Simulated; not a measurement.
**NbAl3 under changes of volume**

One of the cells (15.774 Å³/atom); the others are scaled copies at fixed shape and fractional positions:

```xyz
4
Lattice="-1.9170 1.9170 4.2925 1.9170 -1.9170 4.2925 1.9170 1.9170 -4.2925" Properties=species:S:1:pos:R:3 pbc="T T T"
Nb    0.0000    0.0000    0.0000
Al    1.9170    0.0000    2.1462
Al    0.0000    1.9170    2.1462
Al    0.0000    0.0000    4.2925
```

The cell comes from a database or a generator and needn't be the stable form of this composition.

* Program: an electronic-structure code
* Functional: LDA
* Potentials or basis: all-electron LAPW, scalar-relativistic
* Cutoff: 190 eV (chosen from the basis error)
* Basis error allowed: 0.002 eV/atom
* k mesh: 10 × 10 × 10
* Occupations: fermi-dirac, width 0.05 eV
* Spin: no spin polarisation

```csv
volume (Å³/atom),energy over the lowest point (meV/atom),pressure (GPa)
14.828,5.78,4.6
15.143,0.00,1.4
15.459,?,?
15.774,5.60,-4.0
16.089,15.87,-6.3
16.405,30.46,-8.4
16.720,48.93,-10.3
```

**Question.** What does the run at 15.459 Å³/atom give?

**Answer.** Energy over the lowest point 0.14 meV/atom; pressure -1.4 GPa.

Worked out: A Birch-Murnaghan fit of order 3 (a polynomial in V^(-2/3)) to the other rows has its minimum at 15.29 Å³/atom with B0 = V·E''(V) = 139 GPa and B' = 4.1 at fixed shape and positions, which overstates the stiffness. It gives 0.14 meV/atom at 15.459 Å³/atom, against the run's 0.14, and -dE/dV = -1.5 GPa, against -1.4.

Energies are extrapolated to zero smearing.

Run times: 7 timed runs behind this (LDA single point; inputs of 4 atoms) took 19 to 20 s of wall time each (median 20 s), on 2 threads of Arm Neoverse V2. Launch command: `dft run input.yaml --threads 2 --pin off --max-ram 8192MiB --backend cpu --events-out ev --progress --plain --runs-dir out`. The hosts were shared with other jobs. The program was a development build.
